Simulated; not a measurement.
# HfZrC2 (P4/mmm): exact exchange against the cheap answer, part 2 of 3

How far do hybrid functionals move HfZrC2 (P4/mmm) from its cheap description, and at what price?

unnamed code; DFT at several levels, plane waves, PAW. Earlier steps stand in the parts before.

## Step 4: ωPBEh

Input file input.yaml:

```yaml
crystal:
  lattice:
    - [3.306298817, 0.0, 0.0]
    - [0.0, 3.306298817, 0.0]
    - [0.0, 0.0, 4.6678935017]
  atoms:
    - { symbol: C, position: [0.0, 0.0, 0.5] }
    - { symbol: C, position: [0.5, 0.5, 0.0] }
    - { symbol: Hf, position: [0.0, 0.0, 0.0] }
    - { symbol: Zr, position: [0.5, 0.5, 0.5] }
basis:
  ecutwfc: 420
  ecutrho_ratio: 4
kpoints:
  mp_grid: { grid: [6, 6, 4] }
hamiltonian:
  xc: wpbeh
scf:
  occupations: { method: gaussian, width: 0.05 }
  n_extra_bands: 12
output:
  forces: true
  stress: true
  eigenvalues: true
  populations: true
  dos: { projected: true, de: 0.02 }
  write_density: true
  write_potential: true
  elf: true
  volumetric_format: npy
```

Started as:

```console
> dft run input.yaml --threads 4 --pin off --max-ram 8192MiB --backend cpu --events-out ev --progress --plain --runs-dir out
```

The program printed:

```text
Warning: output.stress: scf.convergence.dr2_threshold = 1e-7 eV (the SCF's general default) is looser than the 4e-10 eV advised for a printed stress (1e-10 eV for each atom of the cell: 4). What an SCF threshold leaves in a stress goes as its square root, and in the free energy as the threshold itself, and one threshold admits the most on a small cell: of the crystals measured, under no hybrid functional and no lock of the moments, on runs that ended without the residual-converged pass, on stresses that held no estimate of that error, the worst erred by over 100 MPa in a component at 1e-7 eV an atom and by under 5 at 1e-10. Set scf.convergence.dr2_threshold to 4e-10 eV or tighter. The threshold is an SCF's pass mark: one that does not reach it within its budget of iterations ends unconverged, or closes short of it on a stop that the run arms, and scf.convergence.dr2_threshold's page says what that costs each kind of run
Warning: output.stress: scf.exx.energy_threshold = 1e-6 eV is looser than the 4e-8 eV advised for a stress under a hybrid functional (1e-8 eV for each atom of the cell: 4). Every SCF of the exchange loop can meet its threshold on dr2 while the loop round them stops early: no threshold on dr2 bounds what that leaves in the stress. Set scf.exx.energy_threshold to 4e-8 eV or tighter. The threshold is the loop's pass mark: a loop that does not reach it within its budget of cycles ends unconverged, and scf.exx.energy_threshold's page has the law
Warning: RAYON_NUM_THREADS=4 ignored (pool sized by the plan → 4); use --threads N
scf.n_extra_bands = 12 over 23 filled bands (N_el = 46.0): the run solves 35 bands
Engine: dft, aarch64-unknown-linux-gnu
Pseudopotentials: kind: paw
Pseudopotential: C, paw, valence charge 4, recommended cutoff 420 eV (normal), C.paw
Pseudopotential: Hf, paw, valence charge 26, recommended cutoff 420 eV (normal), Hf.paw
Pseudopotential: Zr, paw, valence charge 12, recommended cutoff 420 eV (normal), Zr.paw
Functional definition: wPBEh
  parameter a = 0.25
  parameter omega = 0.11/bohr
  exchange = wpbe_x - a*pbe_x_sr(omega) + a*exact_x_sr(omega)
  correlation = pbe_c
Crystal: 4 atoms, lattice volume = 51.028 Å³
Basis set: ecut = 420 eV, 1015 PW (Γ), exchange–correlation on 48×48×64 points (8 copies of the dense FFT grid, shifted against one another)
Bands: 35, of which v1, the nominal top of the filled ones, is band 23 counted from 1 (22 counted from 0)
Symmetry: 16 space group operations
Space group: P4/mmm (ITA 123), of the structure as read, at distance tolerance 3.7e-5 Å
k-points: 30 of 144
Non-local potential: C, projectors of the file, l = 0: 2, l = 1: 2, l = 2: 1
Non-local potential: Hf, projectors of the file, l = 0: 3, l = 1: 2, l = 2: 2, l = 3: 3
Non-local potential: Zr, projectors of the file, l = 0: 3, l = 1: 2, l = 2: 2, l = 3: 2
PAW form: soft (Blöchl's): semilocal exchange-correlation on the pseudo side does not see the compensation charge
PAW frozen core: C, regenerated for the run's functional, and the local potential with it (the file was generated under x = pbe(κ = 0.804, μ = 0.2195149727645171), c = pbe(β = 0.06672455060314922))
PAW frozen core: Hf, regenerated for the run's functional, and the local potential with it (the file was generated under x = pbe(κ = 0.804, μ = 0.2195149727645171), c = pbe(β = 0.06672455060314922))
PAW frozen core: Zr, regenerated for the run's functional, and the local potential with it (the file was generated under x = pbe(κ = 0.804, μ = 0.2195149727645171), c = pbe(β = 0.06672455060314922))
PAW one-centre angular grid: C, 110 points (default); XC on 64 Gauss nodes
PAW one-centre angular grid: Hf, 590 points (default); XC on 64 Gauss nodes
PAW one-centre angular grid: Zr, 590 points (default); XC on 64 Gauss nodes
Initial density: superposition of atomic densities (neutral atoms: chi_scale 0, normalization atom), corrected by the library's trained network
Initial wavefunctions: pseudopotential atomic-orbital guess
Functional: x = wpbeh, c = pbe(β = 0.06672455060314922), warm-up for x = wpbeh + 0.25 (exact − pbe) at short range (hse, ω = 0.20786987370883472 Å⁻¹), c = pbe(β = 0.06672455060314922); HSE06 as its authors and Libxc compose it (pw.x's `hse`: `xc: hse06`)
SCF iter   1: F=—  HF=-20400.187551 eV  |F-HF|=—  |Δ(HF+E_count)|=         —  Δρ=4.90e-3  dr2=1.77e-2  ethr=1.77e-3  ⟨swp⟩=5.9  Hψ=4134  notcnv=0
preconditioner: auto → none  [insulator: Δε(μ)=0.100 eV  Ē_g=19.648 eV  σ=0.050 eV  W_gap=0.80  n_scr=14 (ndim 8)  ℏωp=33.7 eV  f_vac=0.000  D(μ)=0.67/eV (n_scr^D=2)]
SCF iter   2: F=—  HF=-20400.184468 eV  |F-HF|=—  |Δ(HF+E_count)|=   3.08e-3  Δρ=1.99e-3  dr2=2.88e-3  ethr=3.85e-5  ⟨swp⟩=3.0  Hψ=1973  notcnv=0  defer=2
iter 3 solved again at ethr=5.87e-8 eV; its pass at ethr=6.27e-6 eV (dr2=2.70e-5 eV) is discarded
SCF iter   3: F=—  HF=-20400.183935 eV  |F-HF|=—  |Δ(HF+E_count)|=   5.33e-4  Δρ=2.85e-4  dr2=2.72e-5  ethr=5.87e-8  ⟨swp⟩=4.0  Hψ=4467  notcnv=0
SCF iter   4: F=—  HF=-20400.183897 eV  |F-HF|=—  |Δ(HF+E_count)|=   3.82e-5  Δρ=1.71e-4  dr2=6.87e-6  ethr=5.87e-8  ⟨swp⟩=4.0  Hψ=2437  notcnv=0
SCF iter   5: F=—  HF=-20400.183899 eV  |F-HF|=—  |Δ(HF+E_count)|=   2.10e-6  Δρ=3.98e-5  dr2=8.51e-7  ethr=1.49e-8  ⟨swp⟩=3.0  Hψ=2067  notcnv=0
SCF iter   6: F=—  HF=-20400.183899 eV  |F-HF|=—  |Δ(HF+E_count)|=   1.74e-8  Δρ=9.83e-6  dr2=3.34e-8  ethr=1.85e-9  ⟨swp⟩=3.0  Hψ=1817  notcnv=0
SCF iter   7: F=—  HF=-20400.183899 eV  |F-HF|=—  |Δ(HF+E_count)|=   6.23e-9  Δρ=1.67e-6  dr2=8.54e-10  ethr=7.25e-11  ⟨swp⟩=3.0  Hψ=2363  notcnv=0
SCF iter   8: F=-20400.183899 eV  HF=-20400.183899 eV  |F-HF|=4.37e-11  |Δ(HF+E_count)|=  3.64e-11  Δρ=4.72e-7  dr2=7.42e-11  ethr=1.86e-12  ⟨swp⟩=4.0  Hψ=2381  notcnv=0
SCF 1 converged in 8 iterations: F = -20400.183899 eV  dr2 = 7.42e-11
Initial density: handed on by an earlier stage of this run
Initial wavefunctions: those handed on with the density
Functional: x = wpbeh + 0.25 (exact − pbe) at short range (hse, ω = 0.20786987370883472 Å⁻¹), c = pbe(β = 0.06672455060314922); HSE06 as its authors and Libxc compose it (pw.x's `hse`: `xc: hse06`)
Exchange kernel: α = 0.2500, screened, ω = 0.2079 Å⁻¹, Wigner–Seitz truncation, v(0) = 1044.6901 eV·Å³, q-mesh 6×6×4, nearest image of the exchange supercell L = 18.67 Å, pair-density grid 18×18×24, without the augmentation charges, whose exchange is taken in its separable form by FFT convolution over the k-point mesh (sized by the pseudopotential files, 24×24×32 at the most), smooth part of the exact exchange by density-matrix convolution
Frozen-core exchange: fock
iter 1 solved again at ethr=1.06e-4 eV; its pass at ethr=1.00e-1 eV (dr2=4.87e-2 eV) is discarded
[... 1 line left out ...]
preconditioner: auto → Kerker (q_TF=auto, 2.682 Å⁻¹)  [metal: Δε(μ)=0.026 eV  Ē_g=22.805 eV  σ=0.050 eV  W_gap=0.28  n_scr=14 (ndim 8)  ℏωp=33.7 eV  f_vac=0.000  D(μ)=0.67/eV (n_scr^D=2)]
[... 4 lines left out ...]
SCF iter   6: F=—  HF=-20403.071811 eV  |F-HF|=—  |Δ(HF+E_count)|=   3.40e-4  Δρ=3.81e-4  dr2=1.46e-4  ethr=2.96e-7  ⟨swp⟩=3.1  Hψ=2312  notcnv=0
SCF iter   7: F=-20403.071783 eV  HF=-20403.071783 eV  |F-HF|=1.70e-7  |Δ(HF+E_count)|=   2.83e-5  Δρ=9.29e-5  dr2=1.67e-5  ethr=2.46e-7  ⟨swp⟩=2.3  Hψ=1763  notcnv=0
SCF 2 stopped early in 7 iterations: F = -20403.071783 eV  dr2 = 1.67e-5
hybrid outer 1: dexx = +2.059e-2 eV, tail = 9.12e-4 eV
Exchange kernel: α = 0.2500, screened, ω = 0.2079 Å⁻¹, Wigner–Seitz truncation, v(0) = 1044.6901 eV·Å³, q-mesh 6×6×4, nearest image of the exchange supercell L = 18.67 Å, pair-density grid 18×18×24, without the augmentation charges, whose exchange is taken in its separable form by FFT convolution over the k-point mesh (sized by the pseudopotential files, 24×24×32 at the most), smooth part of the exact exchange by density-matrix convolution
Frozen-core exchange: fock
SCF iter   1: F=—  HF=-20403.071687 eV  |F-HF|=—  |Δ(HF+E_count)|=         —  Δρ=1.12e-4  dr2=6.83e-6  ethr=9.92e-6  ⟨swp⟩=3.5  Hψ=2301  notcnv=0
preconditioner: auto → Kerker (q_TF=auto, 2.682 Å⁻¹)  [metal: Δε(μ)=0.028 eV  Ē_g=22.575 eV  σ=0.050 eV  W_gap=0.30  n_scr=14 (ndim 8)  ℏωp=33.7 eV  f_vac=0.000  D(μ)=0.70/eV (n_scr^D=2)]
SCF iter   2: F=—  HF=-20403.071686 eV  |F-HF|=—  |Δ(HF+E_count)|=   7.62e-7  Δρ=5.09e-5  dr2=1.69e-6  ethr=1.26e-8  ⟨swp⟩=3.9  Hψ=2492  notcnv=0
SCF iter   3: F=—  HF=-20403.071688 eV  |F-HF|=—  |Δ(HF+E_count)|=   2.12e-6  Δρ=2.06e-5  dr2=3.02e-7  ethr=1.75e-9  ⟨swp⟩=3.6  Hψ=2475  notcnv=0  defer=1
SCF iter   4: F=—  HF=-20403.071688 eV  |F-HF|=—  |Δ(HF+E_count)|=   1.80e-8  Δρ=1.19e-5  dr2=6.07e-8  ethr=5.91e-10  ⟨swp⟩=2.5  Hψ=1916  notcnv=0  defer=11
SCF iter   5: F=—  HF=-20403.071688 eV  |F-HF|=—  |Δ(HF+E_count)|=   9.42e-9  Δρ=4.69e-6  dr2=1.93e-8  ethr=1.09e-10  ⟨swp⟩=3.8  Hψ=2598  notcnv=0  defer=2
SCF iter   6: F=-20403.071688 eV  HF=-20403.071688 eV  |F-HF|=1.26e-9  |Δ(HF+E_count)|=   1.58e-9  Δρ=1.36e-6  dr2=1.12e-9  ethr=4.06e-11  ⟨swp⟩=3.4  Hψ=2223  notcnv=0  defer=2
SCF 3 converged in 6 iterations: F = -20403.071688 eV  dr2 = 1.12e-9
  Residual-converged pass: ⟨swp⟩=2.3  Hψ=1752  notcnv=0  max |occ|·‖R‖ = 2.4e-6 eV (tolerance 2.4e-6 eV)  dr2=1.13e-9  dr2_onsite=1.15e-9  max |Δocc| = 9.2e-12
hybrid outer 2: dexx = +3.131e-6 eV, tail = 1.64e-7 eV, Δε = 6.48e-3 eV (about 3.00e-4 eV left of the loop's levels)
Exchange kernel: α = 0.2500, screened, ω = 0.2079 Å⁻¹, Wigner–Seitz truncation, v(0) = 1044.6901 eV·Å³, q-mesh 6×6×4, nearest image of the exchange supercell L = 18.67 Å, pair-density grid 18×18×24, without the augmentation charges, whose exchange is taken in its separable form by FFT convolution over the k-point mesh (sized by the pseudopotential files, 24×24×32 at the most), smooth part of the exact exchange by density-matrix convolution
Frozen-core exchange: fock
SCF iter   1: F=—  HF=-20403.071688 eV  |F-HF|=—  |Δ(HF+E_count)|=         —  Δρ=4.50e-6  dr2=6.35e-9  ethr=1.78e-9  ⟨swp⟩=5.0  Hψ=2404  notcnv=0
preconditioner: auto → Kerker (q_TF=auto, 2.682 Å⁻¹)  [metal: Δε(μ)=0.031 eV  Ē_g=22.574 eV  σ=0.050 eV  W_gap=0.33  n_scr=14 (ndim 8)  ℏωp=33.7 eV  f_vac=0.000  D(μ)=0.69/eV (n_scr^D=2)]
SCF iter   2: F=-20403.071688 eV  HF=-20403.071688 eV  |F-HF|=4.31e-9  |Δ(HF+E_count)|=  8.11e-10  Δρ=3.39e-6  dr2=5.96e-9  ethr=1.24e-11  ⟨swp⟩=4.0  Hψ=2233  notcnv=0
SCF 4 converged in 2 iterations: F = -20403.071688 eV  dr2 = 5.96e-9
  Residual-converged pass: ⟨swp⟩=2.0  Hψ=1734  notcnv=0  max |occ|·‖R‖ = 2.0e-6 eV (tolerance 2.4e-6 eV)  dr2=5.98e-9  dr2_onsite=3.77e-10  max |Δocc| = 6.2e-12
hybrid outer 3: dexx = +3.449e-9 eV, tail = 1.30e-8 eV, Δε = 1.95e-4 eV (about 1.17e-4 eV left of the loop's levels), ΔF = 2.52e-29 eV/Å (tail inf)
hybrid SCF converged: 3 outer / 15 inner (+8 warm-up), last move |dexx| = 3.45e-9 eV, tail = 1.30e-8 eV
Stability not checked: this state was not tested for a lower state beside it, because the functional holds exact exchange (a hybrid, or Hartree-Fock), whose exchange loop this test does not read (fock_operator; see scf.lower_state_search)
Free energy (F): -20403.071688 eV
Frozen-core exchange: fock
Harris-Foulkes:  -20403.071688 eV  (|F-HF|=4.31e-9)
Internal energy: -20403.070820 eV  (E = F + TS)
E sigma→0 (E₀):  -20403.071254 eV
Entropy (-TS):   -0.000868 eV (-0.217 meV/atom)
Fermi energy:    17.177763 eV
--- Per-component energies (eV) ---
  E_band       = -76.082300
  E_kinetic    = 928.851266
  E_local      = -6269.810450  (includes V_loc(G=0)·N_el)
  E_nonlocal   = -1128.039820
  E_hartree    = 2858.695368
  E_xc         = -445.444485
  E_vxc        = -458.689639  (∫ρ·V_xc dr)
  E_exx        = -164.111221  (= α·E_x^exact, valence–valence)
  E_paw        = -10006.416524  (= ΣΔE_a)
  E_vpaw       = 1462.434049  (= ΣTr[D̂ρ^β])
  E_aug_tail   = 0.000035  (compensation charges beyond the density's cutoff)
  E_ewald      = -6177.388548
  E_core_change = 0.593558  (= ΣΔE_core)
  E_smearing   = -0.000868  (= −TS)
  E_closure    = 0.000001  (closes the sum)
  Σ components = -20403.071688   (vs F -20403.071688, Δ=0.00e0)
--- Forces (eV/Å), atoms counted from 1 ---
  atom   1  C     -0.00000000    -0.00000000     0.00000000
  atom   2  C      0.00000000     0.00000000     0.00000000
  atom   3  Hf    -0.00000000    -0.00000000     0.00000000
  atom   4  Zr     0.00000000     0.00000000     0.00000000
  max |Σ_I F_I| component: 3.55e-30 eV/Å
--- Stress (GPa, compression-positive) ---
       -0.530266       0.000000       0.000000
        0.000000      -0.530266       0.000000
        0.000000       0.000000       0.473526
  P = ⅓ Tr σ = -0.1957 GPa (-1.957 kbar)
--- Band table (eV; the first three rows and the last of 30) ---
  k-point 0: bands = ["-47.0435", "-34.1684", "-14.5222", "-14.2877", "-14.2877", "-10.9280", "-10.6778", "-10.6778", "2.9678", "2.9723", "2.9723", "2.9777", "2.9975", "3.0017", "3.0017", "3.8727", "5.5882", "14.4178", "15.6631", "17.1686", "17.1686", "18.3752", "18.3795", "18.3795", "19.1470", "19.1470", "19.1762", "20.9601", "21.0174", "23.0445", "24.6251", "24.6251", "25.1766", "27.1384", "27.9843"]
  k-point 1: bands = ["-47.0435", "-34.1687", "-14.5110", "-14.2848", "-14.2848", "-10.9714", "-10.6805", "-10.6805", "2.9646", "2.9674", "2.9723", "2.9723", "2.9973", "3.0021", "3.0021", "4.3970", "5.7436", "13.5447", "15.5861", "16.0350", "16.9573", "16.9573", "17.3192", "17.3192", "18.4384", "20.9714", "20.9714", "21.1850", "22.7199", "23.3458", "24.5556", "24.5556", "26.2841", "26.9802", "29.7347"]
  k-point 2: bands = ["-47.0435", "-34.1690", "-14.4998", "-14.2818", "-14.2818", "-11.0147", "-10.6832", "-10.6832", "2.9542", "2.9669", "2.9724", "2.9724", "2.9971", "3.0026", "3.0026", "5.2692", "5.6163", "13.2432", "13.4020", "16.7438", "16.7438", "16.8785", "16.8785", "16.9568", "17.2005", "21.5731", "22.2357", "23.0596", "23.0596", "23.5396", "23.5396", "24.9083", "25.0349", "30.0255", "30.2811"]
  k-point 29: bands = ["-47.0135", "-34.0873", "-14.6145", "-14.6145", "-14.4179", "-11.1261", "-11.1261", "-10.8904", "2.9736", "2.9758", "2.9758", "2.9758", "2.9925", "2.9977", "2.9977", "6.3612", "6.4403", "13.8838", "14.1078", "14.1078", "14.2372", "14.5072", "14.5072", "21.4483", "21.4483", "21.7229", "21.7229", "24.1566", "25.1015", "25.1984", "25.4586", "25.5776", "26.4843", "31.8715", "32.2730"]
--- Löwdin populations: 4 sites ---
  site symbol       q [e]
     0      C      4.8039
     1      C      4.8103
     2     Hf     25.1519
     3     Zr     11.1307
  spilling = 0.002243 (of n_electrons = 46.000000)
```

Wall time 33 s (4 threads of Arm Neoverse V1, shared host); peak memory 1.9 GiB.

This gives: volume 12.757 Å³/atom, pressure -0.20 GPa, a metal on this mesh.

States per cell in windows of 1 eV (zero at the Fermi level), total and by projection:

| from | to | total | C 2p | Zr 4d | Hf 5d |
| --- | --- | --- | --- | --- | --- |
| -7 | -6 | 0.03 | 0.01 | 0.01 | 0.00 |
| -6 | -5 | 0.60 | 0.29 | 0.11 | 0.10 |
| -5 | -4 | 1.77 | 0.93 | 0.28 | 0.30 |
| -4 | -3 | 1.57 | 0.92 | 0.27 | 0.21 |
| -3 | -2 | 5.29 | 2.89 | 1.09 | 1.08 |
| -2 | -1 | 2.09 | 1.17 | 0.43 | 0.41 |
| -1 | 0 | 0.60 | 0.39 | 0.10 | 0.09 |
| 0 | 1 | 0.20 | 0.12 | 0.04 | 0.03 |
| 1 | 2 | 0.68 | 0.24 | 0.22 | 0.18 |
| 2 | 3 | 1.07 | 0.25 | 0.43 | 0.34 |
| 3 | 4 | 1.50 | 0.29 | 0.68 | 0.45 |
| 4 | 5 | 1.95 | 0.30 | 0.92 | 0.59 |
| 5 | 6 | 2.53 | 0.30 | 1.13 | 0.94 |

The projection uses the shells of the potentials' files: it has no valence p orbitals on Hf, so such weight is missing from the shares.

Density in a lattice plane of the grid's cell (edges 3.31 and 4.67 Å, at 0.000 of the third edge), which holds C and Hf.

Ten even steps from ' ' (0.12 e/Å³) to '@' (35.34 e/Å³):
```
##**--..                  ..--**
==--..                      ..--
....                          ..
                                
                                
                                
                                
                                
                                
                                
                                
                                
                                
                                
                                
                                
....                          ..
==--..                      ..--
##**--..                  ..--**
@@%%==::                  ::==%%
```
Columns run along the first of these edges and rows up along the second, over one cell in 16 and 20 even steps from the bottom left corner. Atoms in the plane (fractional): C at (0.00, 0.50), Hf at (0.00, 0.00).

ELF in the same plane.

Values, 12 rows by 8 columns:
```
0.84 0.81 0.36 0.09 0.19 0.09 0.36 0.81
0.62 0.42 0.10 0.11 0.19 0.11 0.10 0.42
0.23 0.22 0.21 0.20 0.20 0.20 0.21 0.22
0.78 0.77 0.65 0.36 0.20 0.36 0.65 0.77
0.50 0.74 0.78 0.45 0.21 0.45 0.78 0.74
0.01 0.53 0.79 0.48 0.21 0.48 0.79 0.53
0.50 0.74 0.78 0.45 0.21 0.45 0.78 0.74
0.78 0.77 0.65 0.36 0.20 0.36 0.65 0.77
0.23 0.22 0.21 0.20 0.20 0.20 0.21 0.22
0.62 0.42 0.10 0.11 0.19 0.11 0.10 0.42
0.84 0.81 0.36 0.09 0.19 0.09 0.36 0.81
0.74 0.84 0.52 0.10 0.19 0.10 0.52 0.84
```
Columns run along the first of these edges and rows up along the second, over one cell in 8 and 12 even steps from the bottom left corner. Atoms in the plane (fractional): C at (0.00, 0.50), Hf at (0.00, 0.00).

Both are smooth fields of the valence electrons: close to the nuclei they are not physical.

The highest ELF values outside the cores: 0.81 in the shell around C, 0.8 Å from C.

(Continued in part 3 of 3.)
